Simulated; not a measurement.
Crystal: GdPd3.

```
Gd Pd
1.0
     4.08000    0.00000    0.00000
     0.00000    4.08000    0.00000
     0.00000    0.00000    4.08000
Gd Pd
1 3
Direct
  0.00000 0.00000 0.00000
  0.50000 0.50000 0.00000
  0.50000 0.00000 0.50000
  0.00000 0.50000 0.50000
```

Base run:

- Program: an electronic-structure code
- Functional: r2SCAN
- Potentials or basis: all-electron LAPW, scalar-relativistic
- Cutoff: 234 eV (chosen from the basis error)
- Basis error allowed: 0.002 eV/atom
- k mesh: 7 × 7 × 7
- Occupations: fermi-dirac, width 0.05 eV
- Spin: collinear spin, ferromagnetic start
- Starting moments: [7.0, 0.0, 0.0, 0.0] μB

Its results: pressure 3.5 GPa; net moment 7.06 μB per cell; site moments Gd +7.05; Pd -0.02 μB.

The run is repeated on the same cell with these changes: functional from r2SCAN to LDA. What comes out?

Pressure -5.5 GPa; net moment 7.04 μB per cell; site moments Gd +6.95; Pd +0.01 μB.

Caveats: an open f shell can end in a state above the lowest.

Wall-clock times with 4 atoms in the input: LDA band structure, 29 s; r2SCAN band structure, 43 s. They ran on 4 threads of Arm Neoverse V1. Each time covers all that its run computed. The hosts were shared, so the times are rough. The program was a development build.
